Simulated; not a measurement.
**Bands of MgSe**

```yaml
crystal:
  lattice:
    - [0.00000, 2.73372, 2.73372]
    - [2.73372, 0.00000, 2.73372]
    - [2.73372, 2.73372, 0.00000]
  atoms:
    - { symbol: Mg, position: [0.00000, 0.00000, 0.00000] }
    - { symbol: Se, position: [0.50000, 0.50000, 0.50000] }
```

Atoms are numbered in the order listed.

The cell is the one relaxed in the Materials Project (mp-10760), not relaxed further here; entries there can be hypothetical.

The calculation used an electronic-structure code, DFT, r2SCAN, all-electron LAPW, scalar-relativistic.

Sampling and basis: a Γ-centred 10×10×10 k mesh, Fermi–Dirac smearing of 0.01 eV, basis error target 1 meV/atom, no spin polarisation.

Points in fractions of the reciprocal vectors of this cell: Γ (0, 0, 0), X (0.5, 0, 0.5), U (0.625, 0.25, 0.625), K (0.375, 0.375, 0.75), L (0.5, 0.5, 0.5), W (0.5, 0.25, 0.75). The path joins them by straight lines in the order Γ–X–U–K–Γ–L–W–X; legs that retrace an earlier one aren't tabulated. Energies are in eV from the top of the valence band.

(1) Is there a gap, and where are the band edges?

(2) List the levels between -20 and 6.5 eV at the symmetry points.

Results:

(1) 2.48 eV, indirect from Γ to X (0.5, 0, 0.5).

(2) 
Γ: -13.33, 0.00 (×3), 3.46
X: -11.86, -4.27, -1.80 (×2), 2.48, 4.55
U: -11.87, -3.77, -3.29, -1.45, 3.70
K: -11.87, -3.77, -3.29, -1.45, 3.70
L: -12.19, -4.92, -0.60 (×2), 4.52
W: -11.83, -3.31 (×2), -2.48, 5.16

The run behind this (2 atoms in its input) needed 12 s of wall time on one thread (processor not recorded). The program was a development build.
